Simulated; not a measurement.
Crystal: SiO2.

```
CELL_PARAMETERS angstrom
4.91656 0.00000 0.00000
-2.45828 4.25786 0.00000
0.00000 0.00000 5.43163
ATOMIC_POSITIONS crystal
Si 0.46880 0.00000 0.66667
Si 0.53120 0.53120 0.00000
Si 0.00000 0.46880 0.33333
O 0.73144 0.14454 0.45218
O 0.85546 0.58690 0.11885
O 0.41310 0.26856 0.78551
O 0.26856 0.41310 0.21449
O 0.58690 0.85546 0.88115
O 0.14454 0.73144 0.54782
```

The cell comes from a database or a generator and needn't be the stable form of this composition.

| Property | Result |
| --- | --- |
| Program | unnamed code |
| Task | relaxation of cell and atoms |
| Functional | BLYP |
| Potentials or basis | built-in PAW |
| Cutoff | 420 eV (not typed: the program's choice for these potentials) |
| k mesh | 6 × 6 × 5 |
| Occupations | fermi-dirac, width 0.05 eV |
| Spin | no spin polarisation |

At the start: volume 12.63 Å³/atom.

Problem. How do energy, volume and symmetry change on relaxing?

Solution. It ends after 13 steps and the volume is 13.88 Å³/atom (+9.9 %); space group P3_221 (No. 154, to 0.05 Å).

Step by step:
```csv
step,energy change (eV),largest force (eV/Å),volume (Å³)
1,0.0000,0.2685,113.71
2,-0.0601,0.1014,116.18
3,-0.0764,0.0873,119.12
4,-0.0809,0.0785,121.78
5,-0.0815,0.0149,122.30
6,-0.0816,0.0012,122.28
7,-0.1397,0.0012,122.28
8,-0.1372,0.0092,123.91
9,-0.1344,0.0120,124.65
10,-0.1343,0.0029,124.72
11,-0.1453,0.0029,124.72
12,-0.1444,0.0006,124.95
13,-0.1454,0.0006,124.95
```

Final structure:
```xyz
9
Lattice="5.0877 0.0000 0.0000 -2.5439 4.4061 0.0000 0.0000 0.0000 5.5736" Properties=species:S:1:pos:R:3 pbc="T T T"
Si    2.4687    0.0000    3.7158
Si    1.3095    2.2681    0.0000
Si   -1.2344    2.1380    1.8579
O     3.4179    0.7849    2.6497
O     2.6990    2.5676    0.7919
O     1.5147    1.0536    4.5076
O     0.1552    1.8386    1.0660
O     0.8741    3.6212    4.7818
O    -1.0292    3.3525    2.9239
```

Caveat: the plane-wave basis is chosen anew once the cell has moved, so the energies of steps on either side of that aren't comparable; the pressure holds a Pulay correction of +0.7 GPa for the finite cutoff; the PAW data sets come from PBE, with cores solved anew for the run's functional, which leaves a small shift of forces and pressure.

Cost: the BLYP cell relaxation behind this (9 atoms in its input) took 33 s of wall time on 4 threads of Arm Neoverse V2, with a peak memory of 0.44 GiB. Launch command: `dft run input.yaml --threads 4 --pin off --max-ram 11264MiB --backend cpu --events-out ev --progress --plain --runs-dir out`. The host was shared, and the program was a development build.
